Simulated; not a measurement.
# MgBr2 with hydrogen replacing Br: field gradients at two levels of theory

Cell: a supercell of MgBr2 (CdI2 type, P-3m1) built from an entry of the Crystallography Open Database (COD), with the ions relaxed around the defect (PBE).

Space group P3m1 (No. 156); a = 7.6200, c = 12.5200 Å, γ = 120.00°.

| site | Wyckoff | site symmetry | x | y | z |
| --- | --- | --- | --- | --- | --- |
| Mg1 | 3d | .m. | 0.8437 | 0.6874 | 0.0056 |
| Mg2 | 3d | .m. | 0.8333 | 0.6666 | 0.5012 |
| Mg5 | 1b | 3m. | 0.3333 | 0.6667 | 0.0034 |
| Mg6 | 1b | 3m. | 0.3333 | 0.6667 | 0.5000 |
| H | 1a | 3m. | 0.0000 | 0.0000 | 0.0611 |
| Br10 | 1a | 3m. | 0.0000 | 0.0000 | 0.6219 |
| Br11 | 3d | .m. | 0.0018 | 0.5009 | 0.1251 |
| Br12 | 3d | .m. | 0.0006 | 0.5003 | 0.6215 |
| Br17 | 3d | .m. | 0.1658 | 0.8342 | 0.3792 |
| Br18 | 3d | .m. | 0.1680 | 0.8320 | 0.8813 |
| Br23 | 1c | 3m. | 0.6667 | 0.3333 | 0.3803 |
| Br24 | 1c | 3m. | 0.6667 | 0.3333 | 0.8917 |

One atom of each set is listed.

First run. Computed with an electronic-structure code: DFT, PBE, plane waves and PAW, scalar-relativistic, 420 eV cutoff, Γ-centred 3×3×2 k-points, Fermi–Dirac smearing 0.01 eV.

```
site  V_zz (10²¹ V/m²)     η
 Mg1              0.57  0.39
 Mg2             0.087  0.16
 Mg5             0.035  0.00
 Mg6             0.086  0.00
   H             -0.21  0.00
Br10             -2.73  0.00
Br11              7.61  0.78
Br12             -2.72  0.06
Br17             -2.37  0.10
Br18              1.88  0.01
Br23             -2.81  0.00
Br24             -6.30  0.00
```

Second run. The same atoms and settings, except that the functional is r2SCAN and the cutoff is 500 eV.

**Question.** Given the first result, estimate the second.

**Answer.** 

```
site   V_zz     η  change of V_zz
 Mg1   0.53  0.43           -0.04
 Mg2  0.068  0.20           -0.02
 Mg5  0.018  0.00           -0.02
 Mg6  0.066  0.00           -0.02
   H  -0.22  0.00           -0.01
Br10  -2.54  0.00           +0.19
Br11   7.72  0.75           +0.11
Br12  -2.53  0.05           +0.19
Br17  -2.18  0.13           +0.19
Br18   1.80  0.18           -0.08
Br23  -2.67  0.00           +0.14
Br24  -6.00  0.00           +0.30
```

The largest change of V_zz is on Br24, from -6.30 to -6.00. In per cent, |V_zz| changes by -8 on Mg, -8 to +1 on Br (all sites that start above 0.5). Where |V_zz| stays above 0.1, η moves most on Br18, from 0.01 to 0.18.

The defect repeats with the cell of 24 atoms, so it feels its images: sites between two images don't show the values beside a lone defect, and zeros or small values of η there can come from the images' arrangement. Br and Mg carry a gradient in the pure host already, so the values there aren't the defect's effect alone. The relaxation keeps the site symmetry 3m of the start, so the impurity can move only along its axis; a start off the site could end lower.

Time and hardware: of two timed runs behind this (inputs of 24 atoms), the shorter took 2.1 min of wall time and the longer 3.2 min, on one thread of Arm Neoverse V2. Launch command: `dft run input.yaml --threads 1 --pin off --max-ram 3072MiB --backend cpu --events-out ev --progress --plain --runs-dir out`. The machines were shared, so the times are rough. The program was a development build.
